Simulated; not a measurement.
# The bulk modulus of Ti₄AlN₃ from a series of volumes

Reference cell: a COD entry, ions relaxed with PBE at fixed cell.

```cif
data_Ti4AlN3
_symmetry_space_group_name_H-M 'P6_3/mmc'
_symmetry_Int_Tables_number 194
_cell_length_a 2.9910
_cell_length_b 2.9910
_cell_length_c 23.3960
_cell_angle_alpha 90.000
_cell_angle_beta 90.000
_cell_angle_gamma 120.000
loop_
_atom_site_label
_atom_site_type_symbol
_atom_site_symmetry_multiplicity
_atom_site_Wyckoff_symbol
_atom_site_fract_x
_atom_site_fract_y
_atom_site_fract_z
Ti1 Ti 4 e 0.0000 0.0000 0.1544
Ti5 Ti 4 f 0.3333 0.6667 0.0539
Al Al 2 c 0.3333 0.6667 0.2500
N11 N 2 a 0.0000 0.0000 0.0000
N13 N 4 f 0.6667 0.3333 0.1057
```

One atom of each set is listed.

Method: Kohn–Sham DFT, PBE, plane waves and PAW, scalar-relativistic, 420 eV cutoff, Γ-centred 14×14×2 k-points, Fermi–Dirac smearing 0.05 eV.

The cell is scaled uniformly, and the ions relax again at each size.

```
V/V₀  pressure (GPa)
0.94            15.1
0.96               ?
0.98             5.1
1.00             0.8
1.02            -3.0
1.04            -6.4
1.06            -9.4
```

(1) Estimate the row at V/V₀ = 0.96, the equilibrium volume and the bulk modulus.

Answers

(1) pressure (GPa): 9.8. Worked: a parabola in ln(V/V₀) through the other 6 rows gives 9.9 GPa there. It crosses zero pressure at V/V₀ = 1.004, the equilibrium volume of this functional, where the bulk modulus is B = −dP/d ln V = 199 GPa. The shape of the cell is held, so in this non-cubic crystal both values are those of uniform scaling, and B is an upper bound to the hydrostatic one.

Cost: 7 timed runs behind this (inputs of 16 atoms) took 27 to 70 s of wall time each (median 38 s), on 4 threads of Intel Xeon Platinum 8259CL (Skylake/Cascade Lake). Launch command: `dft run input.yaml --threads 4 --pin off --max-ram 8192MiB --backend cpu --events-out ev --progress --plain --runs-dir out`. The hosts were shared, so the times are rough. The program was a development build.
